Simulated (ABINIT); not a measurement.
A run of ABINIT 10.8.3 (patched build) is set up as follows.

The input run.abi:

```
# Datasets: ground state, then fixed potential
ndtset 2

# Pseudopotentials
pp_dirpath "./"
pseudos "Pt.GGA_PBE-JTH.xml, Se.GGA_PBE-JTH.xml, S.GGA_PBE-JTH.xml"

# Structure
acell 3*1.0
rprim
     6.9588850841     0.0000000000     0.0000000000
    -3.4794425421     6.0265712650     0.0000000000
     0.0000000000     0.0000000000    10.2543720481
ntypat 3
znucl 78 34 16
natom 3
typat 1 2 3
xred
     0.3333333333     0.6666666667     0.0080690000
     0.0000000000     0.0000000000     0.7616700000
     0.6666666667     0.3333333333     0.2302610000

# Plane-wave basis
ecut 653.073270 eV
pawecutdg 46.0

# Exchange and correlation
ixc -497498
usekden 1
pawxcdev 0

# Bands and occupations
occopt 3
tsmear 0.05 eV

# SCF cycle
nstep 100

# Output
iomode 3
prtwf 0
prteig 0
prtebands 0
enunit 1
prtden1 1
prtkden1 1

# Dataset 1
kptopt1 1
ngkpt1 8 8 5
nshiftk1 1
shiftk1 0.0 0.0 0.0
nband1 15
tolvrs1 1.0e-7

# Dataset 2: bands along G-M-K-G-A-L-H-A
iscf2 -2
getden2 1
getkden2 1
nband2 21
nbdbuf2 4
tolwfr2 1.0e-11
kptopt2 -7
ndivsm2 5
prteig2 1
kptbounds2
     0.0000000000     0.0000000000     0.0000000000
     0.5000000000     0.0000000000     0.0000000000
     0.3333333333     0.3333333333     0.0000000000
     0.0000000000     0.0000000000     0.0000000000
     0.0000000000     0.0000000000     0.5000000000
     0.5000000000     0.0000000000     0.5000000000
     0.3333333333     0.3333333333     0.5000000000
     0.0000000000     0.0000000000     0.5000000000
```

Potentials or basis: JTH PAW PBE v2.0.

Command:

```bash
$ abinit run.abi > log 2>&1
```

(1) What does it give for the band gap on the k mesh?

(2) Predict the band gap along the path.

## Answers

(1) 0.63 eV, indirect (least direct gap 0.99 eV).

(2) 0.56 eV, indirect (least direct gap 1.45 eV).

Caveat: spin-orbit coupling is left out, which moves the levels of the heavy elements.

Cost: the r2SCAN band structure behind this (3 atoms in its input) took 7.6 min of wall time on one thread of AMD EPYC 7R43 (Zen 3). The host was shared, so the time is rough.
